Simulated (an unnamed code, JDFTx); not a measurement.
Given: the input of a run of JDFTx 1.7.0 (patched build) on ScF3. 

Contents of ScF3.in:

```
include ScF3.lattice
coords-type Lattice
include ScF3.ionpos

ion-species pseudo/Sc.upf
ion-species pseudo/F.upf
elec-cutoff 42 336
elec-ex-corr gga-PBEsol
kpoint-folding 7 7 7
elec-smearing Fermi 0.0018374661
elec-n-bands 23
electronic-SCF nIterations 100 energyDiffThreshold 1e-09
electronic-minimize nIterations 30 energyDiffThreshold 1e-7
converge-empty-states yes
forces-output-coords Cartesian

dump-name run.$VAR
dump End Ecomponents EigStats BandEigs Kpoints Forces Stress ElecDensity
```

The input ScF3.lattice:

```
lattice \
    7.5824315888     0.0000000000     0.0000000000 \
    0.0000000000     7.5824315888     0.0000000000 \
    0.0000000000     0.0000000000     7.5824315888
```

ScF3.ionpos

```
ion Sc     0.0000000000     0.0000000000     0.0000000000 1
ion F      0.0000000000     0.0000000000     0.5000000000 1
ion F      0.0000000000     0.5000000000     0.0000000000 1
ion F      0.5000000000     0.0000000000     0.0000000000 1
```

Potentials or basis: PseudoDojo-SR-PBEsol-0.4.1-standard with smoothed tails.

Command:

```sh
$ jdftx -c 1 -i ScF3.in -o ScF3.out
```

Set up the same calculation for the unnamed code. Potentials or basis there: JTH PAW, cutoff 1500 eV.

As run (cutoffs and basis follow the program's own potentials, and thresholds, step limits or extra output files can differ):

The input input.yaml:

```yaml
crystal:
  lattice:
    - [4.01245, 0.0, 0.0]
    - [0.0, 4.01245, 0.0]
    - [0.0, 0.0, 4.01245]
  atoms:
    - { symbol: Sc, position: [0.0, 0.0, 0.0] }
    - { symbol: F, position: [0.0, 0.0, 0.5] }
    - { symbol: F, position: [0.0, 0.5, 0.0] }
    - { symbol: F, position: [0.5, 0.0, 0.0] }
hamiltonian:
  xc: pbesol
  pseudopotentials: { kind: paw, source: jth, xc_functional: pbe }
kpoints:
  mp_grid: { grid: [7, 7, 7] }
scf:
  occupations: { method: fermi_dirac, width: 0.05 }
output:
  forces: true
  stress: true
  eigenvalues: true
```

Potentials or basis: JTH PAW.

The run is started by

```console
$ dft run input.yaml --threads 1 --pin off --max-ram 3584MiB --backend cpu --events-out ev --progress --plain --runs-dir out
```

Both were run:

|  | JDFTx | unnamed code |
| --- | --- | --- |
| Pressure | 0.3 GPa | 1.0 GPa |

The unnamed code's pressure holds a Pulay term of +0.04 GPa for its cutoff of 1500 eV, which the other run lacks.

The unnamed code's potentials were made for PBE.

Where the unnamed code's input types no cutoff or centring, it takes its own default and a Γ-centred mesh.

Pressure is positive in compression.

Wall time of the runs with 4 atoms in the input: PBEsol single point in the unnamed code, 12 s on one thread of Intel Xeon at 2.3 GHz. The hosts were shared, and the unnamed code was a development build.
